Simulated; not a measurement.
# MoS2 with phosphorus replacing S — gradients around a point defect

Defect: phosphorus replacing S, cell charge -1, 54 atoms; a supercell of MoS2 (space group P6_3/mmc) built from an entry of the Crystallography Open Database (COD), with all atoms left at the host's positions.

```cif
data_Mo18PS35
_symmetry_space_group_name_H-M 'P3m1'
_symmetry_Int_Tables_number 156
_cell_length_a 9.5070
_cell_length_b 9.5070
_cell_length_c 12.3240
_cell_angle_alpha 90.000
_cell_angle_beta 90.000
_cell_angle_gamma 120.000
loop_
_atom_site_label
_atom_site_type_symbol
_atom_site_symmetry_multiplicity
_atom_site_Wyckoff_symbol
_atom_site_fract_x
_atom_site_fract_y
_atom_site_fract_z
Mo1 Mo 1 a 0.0000 0.0000 0.2500
Mo2 Mo 6 e 0.0000 0.3333 0.2500
Mo6 Mo 1 b 0.3333 0.6667 0.2500
Mo8 Mo 1 c 0.6667 0.3333 0.2500
Mo10 Mo 3 d 0.1111 0.8889 0.7500
Mo12 Mo 3 d 0.1111 0.5556 0.7500
Mo14 Mo 3 d 0.4444 0.2222 0.7500
P P 1 a 0.0000 0.0000 0.6230
S20 S 6 e 0.0000 0.3333 0.6230
S24 S 1 b 0.3333 0.6667 0.6230
S26 S 1 c 0.6667 0.3333 0.6230
S28 S 3 d 0.1111 0.8889 0.1230
S30 S 3 d 0.1111 0.5556 0.1230
S32 S 3 d 0.4444 0.2222 0.1230
S37 S 1 a 0.0000 0.0000 0.8770
S38 S 6 e 0.0000 0.3333 0.8770
S42 S 1 b 0.3333 0.6667 0.8770
S44 S 1 c 0.6667 0.3333 0.8770
S46 S 3 d 0.1111 0.8889 0.3770
S48 S 3 d 0.1111 0.5556 0.3770
S50 S 3 d 0.4444 0.2222 0.3770
```

One atom of each set is listed.

The numbers come from a DFT calculation (PBE, plane waves and PAW, scalar-relativistic, 420 eV cutoff, Γ-centred 3×3×2 k-points, Fermi–Dirac smearing 0.01 eV, cell charge -1).

V_zz is the principal component of the electric field gradient with the largest magnitude, η = (V_xx − V_yy)/V_zz and C_Q = eQV_zz/h.

Moments used: Q(95Mo) = -22.00 mb; Q(33S) = -69.40 mb. A dash for C_Q marks nuclei without such a moment.

The last gradient column comes from a run on the pure host: its own cell of 6 atoms at the same lattice, PBE, 12×12×3 k-points, atoms as given. Small differences can come from the two k-meshes.

**Question.** What gradients do the nuclei at and around the defect feel?

**Answer.** The run is not spin-polarised.

```csv
site,atoms alike,distance (Å),V_zz (10²¹ V/m²),η,C_Q (MHz),V_zz (η) in the pure host
P,1,0.00,-6.31,0.00,–,S -5.24 (0.00)
Mo10,3,2.41,-9.11,0.10,4.85,-7.53 (0.00)
S37,1,3.13,-5.09,0.00,8.54,-5.24 (0.00)
S20,6,3.17,-5.24,0.12,8.79,-5.24 (0.00)
S46,3,3.54,-5.17,0.01,8.67,-5.24 (0.00)
Mo14,3,3.98,-7.06,0.13,3.76,-7.53 (0.00)
S38,6,4.45,-4.88,0.22,8.19,-5.24 (0.00)
Mo8,1,7.16,-7.64,0.00,4.07,-7.53 (0.00)
S30,3,7.84,-5.28,0.00,8.86,-5.24 (0.00)
```

The nearest sites are listed, then the nearest (where missing) and the farthest of each element, and those where the tensor moves most: 9 of 21 sites, with |V_zz| up to 7.81 on the others.

Against the pure host, among the host's own atoms, the gradient tensor moves most on Mo10 at 2.41 Å, by 4.16 along its most changed direction (V_zz from -7.53 to -9.11); on S30, the farthest listed (7.84 Å), it moves by 0.05.

The impurity has 3 Mo at 2.41 Å.

The defect repeats with the cell of 54 atoms, so it feels its images. Mo8 and S30 lie about as near to a second image as to the first, so V_zz and η there (zeros too) aren't those beside a lone defect. A uniform background compensates the cell's charge. Without spin–orbit coupling (the program notes it for Mo) the gradients can shift by some per cent, and by up to a factor of two as the program warns. The neighbours have not yet relaxed around the defect (largest force 0.88 eV/Å), and relaxing can change the values around it severalfold.

Timing: of two timed runs behind this (inputs of 6 to 54 atoms), the shorter took 46 s of wall time and the longer 55 s, on 1 to 4 threads of Arm Neoverse N1 or Intel Xeon 6975P-C (Granite Rapids). Launch command of the longer: `dft run input.yaml --threads 1 --pin off --max-ram 3072MiB --backend cpu --events-out ev --progress --plain --runs-dir out`. The machines were shared, and the program was a development build.
